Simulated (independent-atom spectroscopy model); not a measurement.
Line intensities are computed for a thin foil, without absorption or detector efficiency. Only a fixed set of main lines is modelled (Kα, Kβ; from Sc Lℓ, Lη, Lα, Lβ1-4,6,15, Lγ1-3; from Gd Mα and Mβ, which are rough), and Siegbahn partners within 80 eV are merged at their weighted mean. Lines under 0.5 % are left out. Conditions: 100 keV beam, spectrum up to 10 keV.

Task: Every element of the compound shows at least one peak. Which elements are present, and in what ratio?

| energy (keV) | relative intensity |
| --- | --- |
| 1.254 | 20.8 |
| 2.253 | 1.1 |
| 2.558 | 28.1 |
| 2.683 | 10.2 |
| 2.755 | 2.3 |
| 2.836 | 1.6 |
| 2.965 | 0.57 |
| 3.045 | 3.7 |
| 3.272 | 1.2 |
| 3.443 | 100.0 |
| 3.663 | 42.2 |
| 3.734 | 17.5 |
| 3.792 | 0.76 |
| 3.905 | 11.8 |
| 4.132 | 5.1 |
| 4.376 | 3.5 |

In this model the signal per atom, relative to the largest, is 0.739 for the peak at 1.254, 1.00 for the peak at 2.558, 0.888 for the peak at 3.443.

Result: MgSn₄Ru. Assignments: 1.254 Mg Kα1,2, 2.253 Ru Lℓ, 2.558 Ru Lα1,2, 2.683 Ru Lβ1, 2.755 Ru Lβ3,4, 2.836 Ru Lβ2,15, 2.965 Ru Lγ1, 3.045 Sn Lℓ, 3.272 Sn Lη, 3.443 Sn Lα1,2, 3.663 Sn Lβ1, 3.734 Sn Lβ3,4, 3.792 Sn Lβ6, 3.905 Sn Lβ2,15, 4.132 Sn Lγ1, 4.376 Sn Lγ2,3. Intensity over signal per atom gives Mg 20.8/0.739 ≈ 28, Ru 28.1/1.00 ≈ 28, Sn 100.0/0.888 ≈ 110, in the ratio 1 : 1 : 4.
